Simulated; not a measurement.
# CrB (Cmcm): notebook, part 2 of 2

The steps go on from the part before.

### 4 Relaxation of cell and atoms, PBEsol+D3(BJ)-ATM, collinear spin, ferromagnetic start

input.yaml

```yaml
crystal:
  lattice:
    - [1.4845, -3.929, 0.0]
    - [1.4845, 3.929, 0.0]
    - [0.0, 0.0, 2.932]
  atoms:
    - { symbol: Cr, position: [0.1445, 0.8555, 0.25], spin: 3.0 }
    - { symbol: Cr, position: [0.8555, 0.1445, 0.75], spin: 3.0 }
    - { symbol: B, position: [0.435, 0.565, 0.25] }
    - { symbol: B, position: [0.565, 0.435, 0.75] }
hamiltonian:
  xc: pbesol
  pseudopotentials: { kind: paw }
  dispersion: d3bjatm
magnetization:
  spin_polarized: true
kpoints:
  mp_grid: { grid: [10, 10, 9] }
scf:
  occupations: { method: fermi_dirac, width: 0.05 }
output:
  forces: true
  stress: true
  eigenvalues: true
relax:
  f_tol: 0.01
  max_steps: 40
  cell: { stress_tol: 0.05 }
```

Potentials or basis: built-in PAW.

Command:

```
$ dft run input.yaml --threads 2 --pin off --max-ram 5632MiB --backend cpu --events-out ev --progress --plain --runs-dir out
```

The log of the run:

```text
Warning: RAYON_NUM_THREADS=2 ignored (pool sized by the plan → 2); use --threads N
Engine: dft, x86_64-unknown-linux-gnu
Pseudopotentials: kind: paw
Pseudopotential: Cr, paw, valence charge 14, recommended cutoff 420 eV (normal), Cr.paw
Pseudopotential: B, paw, valence charge 3, recommended cutoff 420 eV (normal), B.paw
Functional definition: PBEsol
  exchange = pbesol_x
  correlation = pbesol_c
[... 189 lines left out ...]
  k-point 0 ↑: bands = ["-52.7686", "-52.6274", "-24.4450", "-24.2448", "-24.2257", "-24.0813", "-23.9843", "-23.9580", "5.4195", "11.5422", "14.8592", "15.0795", "15.5963", "15.6016", "17.0440", "18.1817", "18.7031", "18.8538", "19.4186", "19.6929", "20.1780", "23.1285", "24.1918", "24.9664"]
  k-point 1 ↑: bands = ["-52.7626", "-52.6299", "-24.4300", "-24.2589", "-24.2193", "-24.0835", "-24.0110", "-23.9687", "5.6124", "11.7061", "14.2401", "14.9756", "15.4890", "16.0130", "16.8802", "17.8169", "18.8837", "18.8838", "19.4555", "19.6772", "20.2818", "23.1013", "24.2455", "25.4927"]
  k-point 2 ↑: bands = ["-52.7459", "-52.6376", "-24.3886", "-24.2918", "-24.2014", "-24.0906", "-24.0793", "-24.0009", "6.1752", "12.0559", "12.9738", "15.2762", "15.2794", "16.2691", "16.4252", "17.0148", "19.0912", "19.2961", "19.5818", "19.6831", "20.5391", "22.8812", "24.4381", "26.5722"]
  k-point 154 ↓: bands = ["-52.6885", "-52.6776", "-24.4843", "-24.4729", "-24.1562", "-24.1167", "-23.9882", "-23.9826", "8.6916", "9.8325", "13.1133", "14.1817", "16.3254", "16.4392", "16.5249", "17.1247", "18.0327", "18.6481", "19.1588", "19.5164", "20.3366", "20.5862", "25.7324", "26.5418"]
--- Relaxed structure (6 steps of the walk, 6 accepted, 2 SCFs on fresh bases) ---
  F+E_penalty+E_count = -7007.25643766 eV   max|allowed force component| = 1.463e-3 eV/Å   (the final SCF, on the basis selected at the relaxed cell)
  cell:  # Å, volume = 32.0363 Å³
    - [1.4387027636177807, -3.867625702056049, 4.0402433715925874e-18]
    - [1.4387027636177807, 3.867625702056049, 4.0402433715925936e-18]
    - [7.979786841030297e-18, 2.5224373574353233e-33, 2.8787019523360184]
  atoms:
    - { symbol: Cr, position: [0.1456709889215455, 0.8543290110784544, 0.24999999999999997] }
    - { symbol: Cr, position: [0.8543290110784544, 0.1456709889215455, 0.7499999999999998] }
    - { symbol: B, position: [0.43460063252407777, 0.565399367475922, 0.24999999999999997] }
    - { symbol: B, position: [0.565399367475922, 0.43460063252407777, 0.7499999999999998] }
```

Run time: 2.9 min. Hardware: 2 threads of Intel Xeon at 2.50GHz (Skylake/Cascade Lake), shared host; peak memory 0.53 GiB.

What came out:

* Free energy: -7007.2564 eV
* Relaxed volume: 8.01 Å³/atom
* Relaxed cell: a = 4.127 Å, b = 4.127 Å, c = 2.879 Å, α = 90.00°, β = 90.00°, γ = 139.19°
* Space group after relaxing (to 0.05 Å): Cmcm (No. 63)
* Energy gained by relaxing: 34.6 meV/atom
* Ionic steps: 8
* Pressure after relaxing: 0.0 GPa
* Band gap on the k mesh: none (metal or under the smearing width)
* Net moment: 0.00 μB per cell
* Absolute moment: 0.00 μB per cell

Step by step:
```
step  energy change (eV)  largest force (eV/Å)  volume (Å³)
   1              0.0000                0.0369        34.20
   2             -0.1250                0.1350        32.69
   3             -0.1400                0.0347        31.98
   4             -0.1402                0.0158        32.04
   5             -0.1402                0.0067        32.04
   6             -0.1382                0.0061        32.04
   7             -0.1383                0.0015        32.04
   8             -0.1382                0.0015        32.04
```

Final structure:
```
CELL_PARAMETERS angstrom
1.43870 -3.86763 0.00000
1.43870 3.86763 0.00000
0.00000 0.00000 2.87870
ATOMIC_POSITIONS crystal
Cr 0.14567 0.85433 0.25000
Cr 0.85433 0.14567 0.75000
B 0.43460 0.56540 0.25000
B 0.56540 0.43460 0.75000
```

Caveat: the starting moments collapsed, and a magnetic state may lie lower; the plane-wave basis is chosen anew once the cell has moved, so the energies of steps on either side of that aren't comparable; pairwise dispersion overbinds metals, which lowers pressure and volume; the PAW data sets come from PBE, with cores solved anew for the run's functional, which leaves a small shift of forces and pressure; the starting moments weren't kept.

### 5 Relaxation of cell and atoms, PBEsol+D4, collinear spin, ferromagnetic start

Changes to input.yaml since step 4:

```diff
@@ -13,3 +13,3 @@
   pseudopotentials: { kind: paw }
-  dispersion: d3bjatm
+  dispersion: d4
 magnetization:
```

Command:

```
$ dft run input.yaml --threads 2 --pin off --max-ram 5632MiB --backend cpu --events-out ev --progress --plain --runs-dir out
```

Run time: 2.9 min. Hardware: 2 threads of Intel Xeon at 2.50GHz (Skylake/Cascade Lake), shared host; peak memory 0.53 GiB.

It converged, with:

```yaml
Free_energy: -7007.0864 eV
Relaxed_volume: 8.01 Å³/atom
Relaxed_cell: a = 4.125 Å, b = 4.125 Å, c = 2.880 Å, α = 90.00°, β = 90.00°, γ = 139.15°
Space_group_after_relaxing_to_0.05_Å: Cmcm (No. 63)
Energy_gained_by_relaxing: 34.1 meV/atom
Ionic_steps: 8
Pressure_after_relaxing: 0.0 GPa
Band_gap_on_the_k_mesh: none (metal or under the smearing width)
Net_moment: 0.00 μB per cell
Absolute_moment: 0.00 μB per cell
```

The path:
| step | energy change (eV) | largest force (eV/Å) | volume (Å³) |
| --- | --- | --- | --- |
| 1 | 0.0000 | 0.0712 | 34.20 |
| 2 | -0.1230 | 0.1494 | 32.70 |
| 3 | -0.1382 | 0.0290 | 31.99 |
| 4 | -0.1383 | 0.0127 | 32.05 |
| 5 | -0.1383 | 0.0053 | 32.05 |
| 6 | -0.1364 | 0.0047 | 32.05 |
| 7 | -0.1364 | 0.0012 | 32.05 |
| 8 | -0.1364 | 0.0012 | 32.05 |

Final structure:
```cif
data_structure
_symmetry_space_group_name_H-M 'P 1'
_symmetry_Int_Tables_number 1
_cell_length_a 4.1247
_cell_length_b 4.1247
_cell_length_c 2.8798
_cell_angle_alpha 90.000
_cell_angle_beta 90.000
_cell_angle_gamma 139.149
_cell_volume 32.05
loop_
_atom_site_label
_atom_site_type_symbol
_atom_site_fract_x
_atom_site_fract_y
_atom_site_fract_z
_atom_site_occupancy
Cr1 Cr 0.14544 0.85456 0.25000 1
Cr2 Cr 0.85456 0.14544 0.75000 1
B1 B 0.43446 0.56554 0.25000 1
B2 B 0.56554 0.43446 0.75000 1
```

Levels at points of the mesh, in eV from the Fermi level:
Spin up:
```tsv
k point	band 14	band 15	band 16	band 17	band 18	band 19	band 20	band 21
(0.00, 0.00, 0.00)	-3.39	-1.95	-0.81	-0.29	-0.14	0.42	0.69	1.19
(0.00, -0.50, 0.00)	-3.22	-2.24	-1.66	-0.37	-0.17	0.86	0.93	1.21
(-0.50, -0.50, 0.00)	-3.20	-2.30	-0.65	-0.30	0.45	0.83	0.95	1.51
```
Spin down:
```csv
k point,band 13,band 14,band 15,band 16,band 17,band 18,band 19,band 20,band 21,band 22
"(0.00, 0.00, 0.00)",-3.40,-3.39,-1.95,-0.81,-0.29,-0.14,0.42,0.69,1.19,4.16
"(0.00, -0.50, 0.00)",-4.55,-3.22,-2.24,-1.66,-0.37,-0.17,0.86,0.93,1.21,3.91
"(-0.50, -0.50, 0.00)",-3.73,-3.20,-2.30,-0.65,-0.30,0.45,0.83,0.95,1.51,2.83
```

Caveat: the starting moments collapsed, and a magnetic state may lie lower; the plane-wave basis is chosen anew once the cell has moved, so the energies of steps on either side of that aren't comparable; pairwise dispersion overbinds metals, which lowers pressure and volume; the PAW data sets come from PBE, with cores solved anew for the run's functional, which leaves a small shift of forces and pressure; the starting moments weren't kept.
